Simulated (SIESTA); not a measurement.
BaC2 under changes of volume

One of the cells (23.530 Å³/atom); the others are scaled copies at fixed shape and fractional positions:

```
Ba C
1.0
    -2.20352    2.20352    3.63449
     2.20352   -2.20352    3.63449
     2.20352    2.20352   -3.63449
Ba C
1 2
Direct
  0.00000 0.00000 0.00000
  0.41299 0.41299 0.00000
  0.58701 0.58701 0.00000
```

The cell comes from a database or a generator and needn't be the stable form of this composition.

```yaml
Program: SIESTA 5.4.2
Functional: LDA
Potentials_or_basis: PseudoDojo 0.4 standard (LDA files)
Basis: DZP (energy shift 0.003 Ry; two zetas on semicore shells; d shell added on Ba)
Grid_cutoff: 500 Ry
Energy_shift: 0.003 Ry
k_mesh: 9 × 9 × 9
Occupations: fermi-dirac, width 0.05 eV
Spin: no spin polarisation
```

| volume (Å³/atom) | energy over the lowest point (meV/atom) | pressure (GPa) | gap on the mesh (eV) | largest force (eV/Å) |
| --- | --- | --- | --- | --- |
| 22.118 | 13.09 | 3.9 | 1.38 | 4.416 |
| 22.589 | ? | ? | ? | ? |
| 23.059 | 0.00 | 0.6 | 1.50 | 2.918 |
| 23.530 | 0.21 | -0.8 | 1.55 | 2.236 |
| 24.000 | 4.39 | -2.1 | 1.59 | 1.594 |
| 24.471 | 12.17 | -3.2 | 1.64 | 0.990 |
| 24.942 | 23.22 | -4.3 | 1.68 | 0.421 |

What does the run at 22.589 Å³/atom give?

Energy over the lowest point 4.14 meV/atom; pressure 2.2 GPa; gap on the mesh 1.44 eV; largest force 3.644 eV/Å.

Worked out: A Birch-Murnaghan fit of order 3 (a polynomial in V^(-2/3)) to the other rows has its minimum at 23.27 Å³/atom with B0 = V·E''(V) = 70 GPa and B' = 3.8 at fixed shape and positions, which overstates the stiffness. It gives 4.13 meV/atom at 22.589 Å³/atom, against the run's 4.14, and -dE/dV = 2.2 GPa, against 2.2. A straight line through the other rows of the gap, of slope 2.48 eV per unit of ln V, gives 1.44 eV, against the run's 1.44.

Energies are extrapolated to zero smearing.

Caveats: this set's barium file shifts pressures by up to 1 GPa against other sets; spin-orbit coupling is left out, which moves the levels of the heavy elements; an odd mesh through Γ misses points on the zone boundary, where band edges often lie; the basis of atomic orbitals isn't converged, which shifts pressures, moduli and gaps; forces of over 1 eV/Å show positions far from the minimum, so gaps and moduli don't describe the material at rest (some runs).

Run times: 7 timed runs behind this (LDA single point; inputs of 3 atoms) needed 79 to 97 s of wall time each (median 93 s), on one thread of Intel Xeon at 2.5 GHz (Skylake/Cascade Lake). Launch command of the longest: `siesta < BaC2.fdf > BaC2.out 2>&1`. The hosts were shared, so the times are rough.
